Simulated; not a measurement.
# TlI: a single-point run

The task is a single-point run on TlI. The structure is shown as the input types it.

Computed with an electronic-structure code (density functional or hybrid calculation with the settings of its input, plane waves (as first typed), unless a step's input says otherwise).

5 further runs of the same task are left out: 1 for a known fault of the program, 4 that didn't finish.

## Step 1: The system as given

It takes space group Pm-3m (No. 221, cubic). The conventional cell has a = 4.186 Å, b = 4.186 Å, c = 4.186 Å, α = 90.00°, β = 90.00°, γ = 90.00°. Tl (site symmetry m-3m) has 8 I at 3.63 Å as nearest neighbours. I (site symmetry m-3m) has 8 Tl at 3.63 Å as nearest neighbours.

As a file:

```
CELL_PARAMETERS angstrom
4.18642 0.00000 0.00000
0.00000 4.18642 0.00000
0.00000 0.00000 4.18642
ATOMIC_POSITIONS crystal
Tl 0.00000 0.00000 0.00000
I 0.50000 0.50000 0.50000
```

## Step 2: The calculation

Input file input.yaml:

```yaml
crystal:
  lattice:
    - [4.1864248436, 0.0, 0.0]
    - [0.0, 4.1864248436, 0.0]
    - [0.0, 0.0, 4.1864248436]
  atoms:
    - { symbol: Tl, position: [0.0, 0.0, 0.0] }
    - { symbol: I, position: [0.5, 0.5, 0.5] }
kpoints:
  mp_grid: { grid: [4, 4, 4] }
hamiltonian:
  xc: pbesol
scf:
  occupations: { method: methfessel_paxton, width: 1.5 }
  n_extra_bands: 4
output:
  forces: true
  stress: true
  eigenvalues: true
```

On the command line:

```sh
> dft run input.yaml --threads 4 --pin off --max-ram 3686MiB --backend cpu --events-out ev --progress --plain --runs-dir out
```

What happens when this is run?

This run ends as converged. Convergence says nothing about whether the input makes sense.

In the input, scf.occupations.method is methfessel_paxton; scf.occupations.width is 1.5. A smearing this wide moves electrons out of filled levels into empty ones.

To check: delete scf.occupations.width (the default then holds) and set scf.occupations.method to fixed.

Run times: of two timed runs behind this (inputs of 2 atoms), the shorter took 0.41 s of wall time and the longer 0.65 s, on 4 threads (processor not recorded). For example: PBEsol single point, 0.41 s. The program was a development build.
